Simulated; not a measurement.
## InTe under compression and expansion

```
In Te
1.0
     0.00000    2.88500    2.88500
     2.88500    0.00000    2.88500
     2.88500    2.88500    0.00000
In Te
1 1
Direct
  0.00000 0.00000 0.00000
  0.50000 0.50000 0.50000
```

The cell comes from COD entry 1537681, which wasn't checked; take it as a given geometry.

No spin–orbit coupling, which matters for the heavy atoms here.

Methods: DFT, PBEsol, all-electron LAPW, scalar-relativistic; DFT, PBEsol, PAW with the program's default frozen-core files, scalar-relativistic.

For LAPW: a Γ-centred 10×10×10 k mesh, Fermi–Dirac smearing of 0.03 eV, basis error target 0.5 meV/atom, no spin polarisation. PAW takes a cutoff of 420 eV at this cell (files made with PBE, cores remade for this functional). The runs share mesh, smearing and spin set-up. Plane-wave (PAW) pressures include the program's estimate of the Pulay term.

The cell above is scaled evenly, with fractional coordinates and shape held.

```tsv
V/V(cell)	V (Å³/atom)	P, LAPW (GPa)	P, PAW (GPa)	free energy over the lowest listed, PAW (meV/atom)
0.9400	22.572	23.92	23.90	287.1
0.9600	23.052	20.91	20.89	220.0
0.9800	23.532	18.13	18.11	161.6
0.9900	23.772	16.84	16.82	135.5
1.0000	24.013	15.62	15.60	111.2
1.0100	24.253	14.45	14.43	88.7
1.0200	24.493	13.35	13.33	67.9
1.0400	24.973	11.30	11.29	31.0
1.0600	25.453	9.47	9.46	0.0
```

Timing: 18 timed runs behind this (inputs of 2 atoms) needed 2.9 to 25 s of wall time each (median 9.3 s), on one thread of Arm Neoverse V2 or Intel Xeon 6975P-C (Granite Rapids). Launch command: `dft run input.yaml --threads 1 --pin off --max-ram 3072MiB --backend cpu --events-out ev --progress --plain --runs-dir out`. The hosts were shared, so the times are rough. The program was a development build.
